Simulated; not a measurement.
# Which start gave this state of FeS?

FeS is taken as an experimental structure (space group P6_3/mmc), 4 atoms in the cell. The computed pressure is over 10 GPa in size, so the cell is far from the computed equilibrium volume (the chosen U may not suit it). Source: COD entry 9008893; the sample's temperature and pressure aren't taken into account, and it need not be the stable phase.

```
CELL_PARAMETERS angstrom
3.43000 0.00000 0.00000
-1.71500 2.97047 0.00000
0.00000 0.00000 5.68000
ATOMIC_POSITIONS crystal
Fe 0.00000 0.00000 0.00000
Fe 0.00000 0.00000 0.50000
S 0.33333 0.66667 0.25000
S 0.66667 0.33333 0.75000
```

Atoms are numbered from 1 in the order listed.

Theory: DFT, PBEsol+U, PAW, plane waves, scalar-relativistic.

```
Hubbard term (Dudarev form) : U − J = 5.3 eV on Fe d, on Löwdin-orthonormalised all-electron atomic orbitals
Plane-wave cutoff           : 420 eV
k-point mesh                : 7×7×4 (Γ-centred)
Occupations                 : Fermi–Dirac smearing, 0.05 eV
```

The total moment includes the space between the atomic spheres.

A static U favours moments and orbital order; the result depends on U and need not be the measured state.

A plain SCF has the search for lower states switched off and ends at the first converged state.

One run gave this history:

```json
{"iteration": "1", "Harris–Foulkes energy + 10663 (eV)": "0.4049", "largest residual (eV)": "1.29e+01", "M (μB)": "0.00", "absolute moment (μB)": "5.45"}
{"iteration": "2", "Harris–Foulkes energy + 10663 (eV)": "1.5350", "largest residual (eV)": "1.31e+00", "M (μB)": "0.00", "absolute moment (μB)": "6.77"}
{"iteration": "3", "Harris–Foulkes energy + 10663 (eV)": "1.5645", "largest residual (eV)": "3.19e-01", "M (μB)": "0.00", "absolute moment (μB)": "6.93"}
{"iteration": "4", "Harris–Foulkes energy + 10663 (eV)": "1.0840", "largest residual (eV)": "1.52e-01", "M (μB)": "0.00", "absolute moment (μB)": "6.96"}
{"iteration": "5", "Harris–Foulkes energy + 10663 (eV)": "0.5106", "largest residual (eV)": "1.87e-01", "M (μB)": "0.00", "absolute moment (μB)": "7.05"}
{"iteration": "6", "Harris–Foulkes energy + 10663 (eV)": "-0.4365", "largest residual (eV)": "1.78e-01", "M (μB)": "0.00", "absolute moment (μB)": "7.13"}
{"iteration": "7", "Harris–Foulkes energy + 10663 (eV)": "-1.1840", "largest residual (eV)": "4.94e-02", "M (μB)": "0.00", "absolute moment (μB)": "7.21"}
{"iteration": "9", "Harris–Foulkes energy + 10663 (eV)": "-1.3345", "largest residual (eV)": "6.31e-03", "M (μB)": "0.00", "absolute moment (μB)": "7.22"}
{"iteration": "10", "Harris–Foulkes energy + 10663 (eV)": "-1.3547", "largest residual (eV)": "2.08e-03", "M (μB)": "0.00", "absolute moment (μB)": "7.21"}
{"iteration": "11", "Harris–Foulkes energy + 10663 (eV)": "-1.3672", "largest residual (eV)": "1.28e-04", "M (μB)": "0.00", "absolute moment (μB)": "7.21"}
{"iteration": "12", "Harris–Foulkes energy + 10663 (eV)": "-1.3674", "largest residual (eV)": "9.39e-05", "M (μB)": "0.00", "absolute moment (μB)": "7.21"}
{"iteration": "13", "Harris–Foulkes energy + 10663 (eV)": "-1.3674", "largest residual (eV)": "4.95e-06", "M (μB)": "0.00", "absolute moment (μB)": "7.21"}
{"iteration": "14", "Harris–Foulkes energy + 10663 (eV)": "-1.3674", "largest residual (eV)": "1.64e-07", "M (μB)": "0.00", "absolute moment (μB)": "7.21"}
{"iteration": "15", "Harris–Foulkes energy + 10663 (eV)": "-1.3674", "largest residual (eV)": "1.52e-08", "M (μB)": "0.00", "absolute moment (μB)": "7.21"}
```

It ended antiferromagnetic, site moments Fe1 3.38, Fe2 -3.38 μB, total 0.00 μB per cell, a gap of 1.71 eV on the k-mesh.

**Question.** These set-ups ended in different states. Which one gave the run above?
A. usual moments times 0.65, signs +-, plain SCF [Fe1 2.60, Fe2 -2.60 μB]
B. a moment on one site alone, plain SCF [Fe2 4.00 μB]
C. spin on, no moments given (the program may seed its own), plain SCF
D. parallel moments, plain SCF [Fe1 4.00, Fe2 4.00 μB]

**Answer.** A. The others ended as follows, with energies against this run: “parallel moments, plain SCF” ferromagnetic, +512 meV/atom; “a moment on one site alone, plain SCF” magnetic with very unequal moments on like atoms, +533 meV/atom; “spin on, no moments given (the program may seed its own), plain SCF” ferromagnetic with opposed moments on main-group atoms, +342 meV/atom.

Timing: 4 timed runs behind this (inputs of 4 atoms) took 4.6 to 9.8 s of wall time each, on 2 threads (processor not recorded). The program was a development build.
